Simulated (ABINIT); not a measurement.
**TaC in ABINIT: the effect of functional**

The system is TaC.

```
CELL_PARAMETERS angstrom
0.00000 2.22300 2.22300
2.22300 0.00000 2.22300
2.22300 2.22300 0.00000
ATOMIC_POSITIONS crystal
Ta 0.00000 0.00000 0.00000
C 0.50000 0.50000 0.50000
```

Alike in all runs:

* Program: ABINIT 10.8.3 (patched build)
* Task: single point
* Potentials or basis: JTH PAW PBE v2.0
* Cutoff: 626 eV
* k mesh: 10 × 10 × 10
* Occupations: fermi-dirac, width 0.05 eV
* Spin: no spin polarisation

Question: One run gave: pressure -3.3 GPa. Which functional did it use?
A. BLYP
B. RPBE
C. PW91
D. AM05
E. PBEsol

Answer: D.

```tsv
functional	pressure (GPa)
LDA	-7.4
PBEsol	-1.5
RPBE	10.6
BLYP	16.8
AM05	-3.3
revPBE	9.5
PW91	6.5
WC	-0.2
```

Caveats: the PAW data sets were made with another functional, which shifts forces and pressure a little.

Runs at the PBE level aren't shown here.

Time and hardware: 8 timed runs behind this (inputs of 2 atoms) took 22 to 29 s of wall time each (median 24 s), on one thread of Arm Neoverse V1. The hosts were shared, so the times are rough.
